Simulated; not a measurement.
**AlP: the effect of functional**

The system is AlP.

```
P Al
1.0
     3.86348    0.00000    0.00000
    -1.93174    3.34587    0.00000
     0.00000    0.00000    6.34144
P Al
2 2
Direct
  0.66667 0.33333 0.87493
  0.33333 0.66667 0.37493
  0.66667 0.33333 0.50007
  0.33333 0.66667 0.00007
```

Measurements of this composition are mostly on another form, of space group No. 216.

Alike in all runs:

```yaml
Program: an electronic-structure code
Task: band structure
Potentials_or_basis: built-in PAW
k_mesh: 8 × 8 × 4
Occupations: fermi-dirac, width 0.05 eV
Spin: no spin polarisation
```

| functional | cutoff | gap on the mesh (eV) | pressure (GPa) |
| --- | --- | --- | --- |
| LDA | 420 eV (not typed: the program's choice for these potentials) | 1.80 | -1.9 |
| PBEsol | 420 eV (not typed: the program's choice for these potentials) | ? | ? |
| r2SCAN | 500 eV (not typed: the program's choice for these potentials) | 2.29 | 0.3 |

Question: What does the run with functional PBEsol give?

Answer: gap on the mesh 1.83 eV; pressure -0.1 GPa.

Caveats: the PAW data sets come from PBE, with cores solved anew for the run's functional, which leaves a small shift of forces and pressure.

Wall times with 4 atoms in the input: PBEsol band structure, 7.4 s; LDA band structure, 11 s; r2SCAN band structure, 14 s. They ran on one thread of Intel Xeon at 2.3 GHz. Each time covers all that its run computed. The hosts were shared, so the times are rough. The program was a development build.
